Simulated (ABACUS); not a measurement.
The system is VRu.

```xyz
2
Lattice="2.9440 0.0000 0.0000 0.0000 2.9440 0.0000 0.0000 0.0000 3.1260" Properties=species:S:1:pos:R:3 pbc="T T T"
Ru    0.0000    0.0000    0.0000
V     1.4720    1.4720    1.5630
```

| Item | Value |
| --- | --- |
| Program | ABACUS 3.10.1 |
| Task | single point |
| Functional | PBE |
| Potentials or basis | PseudoDojo NC SR 0.4.1 PBE standard |
| Cutoff | 1143 eV |
| Density cutoff | 4572 eV |
| Basis | plane waves |
| k mesh | 9 × 9 × 9 |
| Occupations | fermi-dirac, width 0.05 eV |
| Spin | collinear spin, ferromagnetic start |
| Starting moments | [1.0, 2.0] μB |

On this cell: pressure 1.9 GPa; largest force under 0.003 eV/Å; net moment 0.62 μB per cell; band gap on the k mesh none (metal or under the smearing width).

The same run follows on a disturbed copy (atoms moved at random, drawn with an rms of 0.05 Å):

```
Ru V
1.0
     2.94400    0.00000    0.00000
     0.00000    2.94400    0.00000
     0.00000    0.00000    3.12600
Ru V
1 1
Direct
  0.01096 0.99818 0.99825
  0.49308 0.46526 0.50695
```

Problem. What changes?

Solution. The energy (extrapolated to zero smearing) moves by +7.0 meV/atom; pressure 2.5 GPa; largest force 0.287 eV/Å; net moment 0.57 μB per cell; band gap on the k mesh none (metal or under the smearing width).

Forces in eV/Å, atoms in the order of the input:
```
Ru  -0.138 -0.245  0.056
V    0.138  0.245 -0.056
```

Stress tensor (GPa, compression positive):
```
 4.64  0.30 -0.12
 0.30  4.24 -0.18
-0.12 -0.18 -1.25
```

Time and hardware: of two timed runs behind this (PBE single point; inputs of 2 atoms), the shorter took 42 s of wall time and the longer 2.4 min, on 4 MPI ranks of Intel Xeon Platinum 8488C (Sapphire Rapids). Launch command: `OMP_NUM_THREADS=1 mpirun -np 4 abacus > log`. The hosts were shared, so the times are rough.
